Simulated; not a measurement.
## Sr2ZnN2: relaxation

input.yaml:

```yaml
crystal:
  lattice:
    - [0.0, 3.905728, 0.0]
    - [3.905728, 0.0, 0.0]
    - [1.952864, 1.952864, -6.549548]
  atoms:
    - { symbol: Sr, position: [0.3409, 0.3409, 0.3182] }
    - { symbol: Sr, position: [0.6591, 0.6591, 0.6818] }
    - { symbol: Zn, position: [0.0, 0.0, 0.0] }
    - { symbol: "N", position: [0.1449, 0.1449, 0.7102] }
    - { symbol: "N", position: [0.8551, 0.8551, 0.2898] }
  symmetry: { tolerance: 0.0003 }
kpoints:
  mp_grid: { grid: [5, 5, 5], shift: [0, 0, 0] }
magnetization:
  spin_polarized: false
scf:
  occupations: { method: fermi_dirac }
  mixing: { preconditioner: kerker_dos }
hamiltonian:
  pseudopotentials: { kind: paw }
  xc: pbe
basis:
  ecutwfc: 420
output:
  forces: true
  stress: true
  eigenvalues: true
relax:
  max_steps: 40
  cell: {}
  f_tol: 0.02
  max_displacement: 0.5
```

Launch command:

```bash
dft run input.yaml --threads 1 --pin off --max-ram 2560MiB --backend cpu --events-out ev --progress --plain --runs-dir out
```

Origin of the cell: a database entry, scaled a little.

The smearing width isn't typed, so it takes its default of 0.1 eV.

Output (shortened):

```
SCF iter   1: F=—  HF=-11178.226151 eV  Δρ=7.39e-4  dr2=2.45e-4
SCF iter   2: F=—  HF=-11178.226670 eV  Δρ=4.15e-4  dr2=1.17e-4
SCF iter   3: F=—  HF=-11178.226797 eV  Δρ=2.21e-4  dr2=2.45e-5
SCF iter   4: F=—  HF=-11178.226868 eV  Δρ=1.50e-4  dr2=1.41e-5
SCF iter   5: F=—  HF=-11178.226882 eV  Δρ=2.44e-5  dr2=6.49e-7
SCF iter   6: F=—  HF=-11178.226882 eV  Δρ=9.71e-6  dr2=1.19e-7
SCF iter   7: F=-11178.226882 eV  HF=-11178.226882 eV  Δρ=4.89e-6  dr2=3.03e-8
relax step   1: F+E_penalty+E_count = -11178.226882 eV  Δ(F+E_penalty+E_count) = +0.000e0 eV  max|allowed force component| = 7.330e-1 eV/Å  Δτ_max = 0.0000 Å  P = -2.931 GPa  Ω = 99.911 Å³  ( […]
relax step   2: F+E_penalty+E_count = -11178.246359 eV  Δ(F+E_penalty+E_count) = -1.948e-2 eV  max|allowed force component| = 5.914e-1 eV/Å  Δτ_max = 0.0281 Å  P = +1.347 GPa  Ω = 94.220 Å³ […]
relax step   3: F+E_penalty+E_count = -11178.281767 eV  Δ(F+E_penalty+E_count) = -3.541e-2 eV  max|allowed force component| = 3.756e-1 eV/Å  Δτ_max = 0.0515 Å  P = +0.068 GPa  Ω = 95.874 Å³ […]
relax step   4: F+E_penalty+E_count = -11178.290553 eV  Δ(F+E_penalty+E_count) = -8.787e-3 eV  max|allowed force component| = 1.203e-1 eV/Å  Δτ_max = 0.0266 Å  P = +0.036 GPa  Ω = 96.851 Å³ […]
relax step   5: F+E_penalty+E_count = -11178.291864 eV  Δ(F+E_penalty+E_count) = -1.311e-3 eV  max|allowed force component| = 3.551e-3 eV/Å  Δτ_max = 0.0063 Å  P = +0.000 GPa  Ω = 96.663 Å³ […]
relax step   6: F+E_penalty+E_count = -11178.288457 eV  Δ(F+E_penalty+E_count) = +3.407e-3 eV  max|allowed force component| = 3.601e-3 eV/Å  Δτ_max = 0.0000 Å  P = -0.056 GPa  Ω = 96.663 Å³  stress off target by 6.34e-2 GPa […]
relax step   7: F+E_penalty+E_count = -11178.288572 eV  Δ(F+E_penalty+E_count) = -1.149e-4 eV  max|allowed force component| = 1.013e-3 eV/Å  Δτ_max = 0.0005 Å  P = -0.003 GPa  Ω = 96.584 Å³ […]
relax step   8: F+E_penalty+E_count = -11178.288461 eV  Δ(F+E_penalty+E_count) = +1.107e-4 eV  max|allowed force component| = 1.037e-3 eV/Å  Δτ_max = 0.0000 Å  P = -0.003 GPa  Ω = 96.584 Å³  stress off target by 7.62e-3 GPa […]
SCF 8 converged in 6 iterations: F = -11178.288461 eV  dr2 = 1.65e-11
basis re-selected at this cell: Δ(F+E_penalty+E_count) = +1.107e-4 eV, ΔP = -0.001 GPa vs the last step (what re-selecting the basis moved, of the pressure what is left beyond the Pulay corre […]
SCF converged after 6 iterations
Free energy (F): -11178.288461 eV
Harris-Foulkes:  -11178.288461 eV  (|F-HF|=1.82e-11)
Internal energy: -11178.286861 eV  (E = F + TS)
E sigma→0 (E₀):  -11178.287661 eV
Entropy (-TS):   -0.001601 eV (-0.320 meV/atom)
Fermi energy:    8.540276 eV
--- Per-component energies (eV) ---
  E_band       = -128.897918
  E_kinetic    = 879.229568
  E_local      = -3533.074679  (includes V_loc(G=0)·N_el)
  E_nonlocal   = 1102.925674
  E_hartree    = 1228.238127
  E_xc         = -606.247087
  E_vxc        = -531.552420  (∫ρ·V_xc dr)
  E_paw        = -7463.446035  (= ΣΔE_a)
  E_vpaw       = -502.902089  (= ΣTr[D̂ρ^β])
  E_aug_tail   = -0.000197  (compensation charges beyond the density's cutoff)
  E_ewald      = -2785.912233
  E_smearing   = -0.001601  (= −TS)
  Σ components = -11178.288461   (vs F -11178.288461, Δ=0.00e0)
--- Forces (eV/Å), atoms counted from 1 ---
  atom   1  Sr     0.000000     0.000000    -0.000897
  atom   2  Sr     0.000000     0.000000     0.000897
  atom   3  Zn     0.000000     0.000000     0.000000
  atom   4  N      0.000000     0.000000     0.001037
  atom   5  N      0.000000     0.000000    -0.001037
  max |Σ_I F_I| component: 8.67e-19 eV/Å
--- Stress (GPa, compression-positive) ---
       -0.001424       0.000000       0.000000
        0.000000      -0.001424       0.000000
        0.000000       0.000000      -0.007620
  P = ⅓ Tr σ = -0.0035 GPa (-0.035 kbar)
--- Relaxed structure (6 steps of the walk, 6 accepted, 2 SCFs on fresh bases) ---
  F+E_penalty+E_count = -11178.288461 eV   max|allowed force component| = 1.037e-3 eV/Å   (the final SCF, on the basis selected at the relaxed cell)
  cell:  # Å, volume = 96.5844 Å³
    - [0.0, 3.877647, 0.0]
    - [3.877647, 0.0, 0.0]
    - [1.938824, 1.938824, -6.423479]
  atoms:
    - { symbol: Sr, position: [0.341176, 0.341176, 0.317648] }
    - { symbol: Sr, position: [0.658824, 0.658824, 0.682352] }
    - { symbol: Zn, position: [0.0, 0.0, 1.059e-19] }
    - { symbol: N, position: [0.143167, 0.143167, 0.713666] }
    - { symbol: N, position: [0.856833, 0.856833, 0.286334] }
```

Caveats: the relaxation held the start's symmetry, so the end may be a saddle point.

Time: 27 s on 1 thread of Intel(R) Xeon(R) Platinum 8488C (Sapphire Rapids), on a shared host, peak memory 0.44 GiB, from the program's own first density.
